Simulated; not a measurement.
A calculation with the program of LuP (ASE script, structure from a CIF):

Contents of run.py:

```python
import json

import ase.io
import numpy as np
import spglib
from ase.calculators.calculator import CalculationFailed, Calculator
from ase.stress import full_3x3_to_voigt_6_stress
from ase.units import GPa

import dft as az

class DftCalculator(Calculator):
    implemented_properties = ["energy", "free_energy", "forces", "stress", "magmom"]

    def calculate(self, atoms, properties, system_changes):
        super().calculate(atoms, properties, system_changes)
        structure = atoms.copy()
        structure.set_constraint()
        structure.set_momenta(None)
        structure.set_masses(None)
        outcome = (
            az.Crystal.from_ase(structure)
            .calculation()
            .basis(xc_grid=2)
            .kpoints(8, 8, 8)
            .functional(exchange="slater", correlation="vwn5")
            .pseudopotentials(kind="paw")
            .spin("noncollinear", soc=False)
            .scf(tolerance=2e-10)
            .occupations(method="methfessel_paxton", width=0.1)
            .forces()
            .stress()
            .run(threads=2)
        )
        if not outcome.report["converged"]:
            raise CalculationFailed("SCF not converged")
        report = outcome.report
        self.results = {
            "free_energy": report["lagrangian_ev"],
            "energy": report["lagrangian_ev"],
            "forces": np.array(report["forces_ev_ang"]),
            "stress": -GPa * full_3x3_to_voigt_6_stress(report["stress_gpa"]),
            "magmom": report["magnetization_mub"],
        }

np.set_printoptions(precision=5, suppress=True, linewidth=110)
atoms = ase.io.read("LuP.cif")
cell, frac, numbers = spglib.find_primitive((atoms.cell[:], atoms.get_scaled_positions(), atoms.numbers), symprec=1e-5)
atoms = ase.Atoms(numbers, cell=cell, scaled_positions=frac, pbc=True)
atoms.set_initial_magnetic_moments([[0.062, 0.044, 0.024], [0.0, 0.0, 0.0]])
atoms.calc = DftCalculator()
print(f"free energy {atoms.get_potential_energy():.6f} eV")
print("forces (eV/A)", atoms.get_forces(), sep="\n")
print("stress (GPa, Voigt, tension positive)", atoms.get_stress() / GPa, sep="\n")
print(f"moment {atoms.get_magnetic_moment():.4f} muB")
```

LuP.cif

```cif
data_LuP
_cell_length_a 5.52371497
_cell_length_b 5.52371497
_cell_length_c 5.52371497
_cell_angle_alpha 90.00000000
_cell_angle_beta 90.00000000
_cell_angle_gamma 90.00000000
_space_group_name_H-M_alt 'Fm-3m'
_space_group_name_Hall '-F 4 2 3'
_space_group_IT_number 225
loop_
_space_group_symop_operation_xyz
'x,y,z'
'-x,-y,-z'
'-y,x,z'
'y,-x,-z'
'-x,-y,z'
'x,y,-z'
'y,-x,z'
'-y,x,-z'
'x,-y,-z'
'-x,y,z'
'-y,-x,-z'
'y,x,z'
'-x,y,-z'
'x,-y,z'
'y,x,-z'
'-y,-x,z'
'z,x,y'
'-z,-x,-y'
'z,-y,x'
'-z,y,-x'
'z,-x,-y'
'-z,x,y'
'z,y,-x'
'-z,-y,x'
'-z,x,-y'
'z,-x,y'
'-z,-y,-x'
'z,y,x'
'-z,-x,y'
'z,x,-y'
'-z,y,x'
'z,-y,-x'
'y,z,x'
'-y,-z,-x'
'x,z,-y'
'-x,-z,y'
'-y,z,-x'
'y,-z,x'
'-x,z,y'
'x,-z,-y'
'-y,-z,x'
'y,z,-x'
'-x,-z,-y'
'x,z,y'
'y,-z,-x'
'-y,z,x'
'x,-z,y'
'-x,z,-y'
'x,y+1/2,z+1/2'
'-x,-y+1/2,-z+1/2'
'-y,x+1/2,z+1/2'
'y,-x+1/2,-z+1/2'
'-x,-y+1/2,z+1/2'
'x,y+1/2,-z+1/2'
'y,-x+1/2,z+1/2'
'-y,x+1/2,-z+1/2'
'x,-y+1/2,-z+1/2'
'-x,y+1/2,z+1/2'
'-y,-x+1/2,-z+1/2'
'y,x+1/2,z+1/2'
'-x,y+1/2,-z+1/2'
[... 41 lines left out ...]
'y+1/2,-x,z+1/2'
'-y+1/2,x,-z+1/2'
'x+1/2,-y,-z+1/2'
'-x+1/2,y,z+1/2'
'-y+1/2,-x,-z+1/2'
'y+1/2,x,z+1/2'
'-x+1/2,y,-z+1/2'
'x+1/2,-y,z+1/2'
'y+1/2,x,-z+1/2'
'-y+1/2,-x,z+1/2'
'z+1/2,x,y+1/2'
'-z+1/2,-x,-y+1/2'
'z+1/2,-y,x+1/2'
'-z+1/2,y,-x+1/2'
'z+1/2,-x,-y+1/2'
'-z+1/2,x,y+1/2'
'z+1/2,y,-x+1/2'
'-z+1/2,-y,x+1/2'
'-z+1/2,x,-y+1/2'
'z+1/2,-x,y+1/2'
'-z+1/2,-y,-x+1/2'
'z+1/2,y,x+1/2'
'-z+1/2,-x,y+1/2'
'z+1/2,x,-y+1/2'
'-z+1/2,y,x+1/2'
'z+1/2,-y,-x+1/2'
'y+1/2,z,x+1/2'
'-y+1/2,-z,-x+1/2'
'x+1/2,z,-y+1/2'
'-x+1/2,-z,y+1/2'
'-y+1/2,z,-x+1/2'
'y+1/2,-z,x+1/2'
'-x+1/2,z,y+1/2'
'x+1/2,-z,-y+1/2'
'-y+1/2,-z,x+1/2'
'y+1/2,z,-x+1/2'
'-x+1/2,-z,-y+1/2'
'x+1/2,z,y+1/2'
'y+1/2,-z,-x+1/2'
'-y+1/2,z,x+1/2'
'x+1/2,-z,y+1/2'
'-x+1/2,z,-y+1/2'
'x+1/2,y+1/2,z'
'-x+1/2,-y+1/2,-z'
'-y+1/2,x+1/2,z'
'y+1/2,-x+1/2,-z'
'-x+1/2,-y+1/2,z'
'x+1/2,y+1/2,-z'
'y+1/2,-x+1/2,z'
'-y+1/2,x+1/2,-z'
'x+1/2,-y+1/2,-z'
'-x+1/2,y+1/2,z'
'-y+1/2,-x+1/2,-z'
'y+1/2,x+1/2,z'
'-x+1/2,y+1/2,-z'
'x+1/2,-y+1/2,z'
'y+1/2,x+1/2,-z'
'-y+1/2,-x+1/2,z'
'z+1/2,x+1/2,y'
'-z+1/2,-x+1/2,-y'
'z+1/2,-y+1/2,x'
'-z+1/2,y+1/2,-x'
'z+1/2,-x+1/2,-y'
'-z+1/2,x+1/2,y'
'z+1/2,y+1/2,-x'
'-z+1/2,-y+1/2,x'
'-z+1/2,x+1/2,-y'
'z+1/2,-x+1/2,y'
'-z+1/2,-y+1/2,-x'
'z+1/2,y+1/2,x'
'-z+1/2,-x+1/2,y'
'z+1/2,x+1/2,-y'
'-z+1/2,y+1/2,x'
'z+1/2,-y+1/2,-x'
'y+1/2,z+1/2,x'
'-y+1/2,-z+1/2,-x'
'x+1/2,z+1/2,-y'
'-x+1/2,-z+1/2,y'
'-y+1/2,z+1/2,-x'
'y+1/2,-z+1/2,x'
'-x+1/2,z+1/2,y'
'x+1/2,-z+1/2,-y'
'-y+1/2,-z+1/2,x'
'y+1/2,z+1/2,-x'
'-x+1/2,-z+1/2,-y'
'x+1/2,z+1/2,y'
'y+1/2,-z+1/2,-x'
'-y+1/2,z+1/2,x'
'x+1/2,-z+1/2,y'
'-x+1/2,z+1/2,-y'
loop_
_atom_site_label
_atom_site_type_symbol
_atom_site_symmetry_multiplicity
_atom_site_Wyckoff_symbol
_atom_site_fract_x
_atom_site_fract_y
_atom_site_fract_z
_atom_site_occupancy
Lu1 Lu 4 a 0.0000000000 0.0000000000 0.0000000000 1
P1 P 4 b 0.5000000000 0.0000000000 0.0000000000 1
```

Potentials or basis: built-in PAW.

Launch:

```sh
$ python run.py
```

The cell comes from a database or a generator and needn't be the stable form of this composition.

Write the same calculation in another form: native input, structure typed inline.

As run:

input.yaml

```yaml
crystal:
  lattice:
    - [0.0, 2.761857485, 2.761857485]
    - [2.761857485, 0.0, 2.761857485]
    - [2.761857485, 2.761857485, 0.0]
  atoms:
    - { symbol: Lu, position: [0.0, 0.0, 0.0], spin: 0.08, spin_axis: [0.062, 0.044, 0.024] }
    - { symbol: P, position: [0.5, 0.5, 0.5] }
hamiltonian:
  xc: { exchange: slater, correlation: vwn5 }
  pseudopotentials: { kind: paw }
magnetization:
  noncollinear: true
  spin_orbit: false
kpoints:
  mp_grid: { grid: [8, 8, 8] }
scf:
  occupations: { method: methfessel_paxton, width: 0.1 }
output:
  forces: true
  stress: true
  eigenvalues: true
```

Potentials or basis: built-in PAW.

Command:

```sh
$ dft run input.yaml --threads 2 --pin off --max-ram 5120MiB --backend cpu --events-out ev --progress --plain --runs-dir out
```

Both were run:

|  | ASE script, structure from a CIF | native input, structure typed inline |
| --- | --- | --- |
| Pressure | -6.5 GPa | -6.5 GPa |
| Net moment | 0.00 μB per cell | 0.00 μB per cell |
| Absolute moment | 0.00 μB per cell | 0.00 μB per cell |

Keys that steer only the numerical path or the files written may differ.

Caveat: spin-orbit coupling is left out, which moves the levels of the heavy elements; the PAW data sets come from PBE, with cores solved anew for the run's functional, which leaves a small shift of forces and pressure; the starting moments weren't kept.

Run times: of two timed runs behind this (inputs of 2 atoms), the shorter took 15 s of wall time and the longer 21 s, on 2 threads of Arm Neoverse N1. The hosts were shared, and the program was a development build.
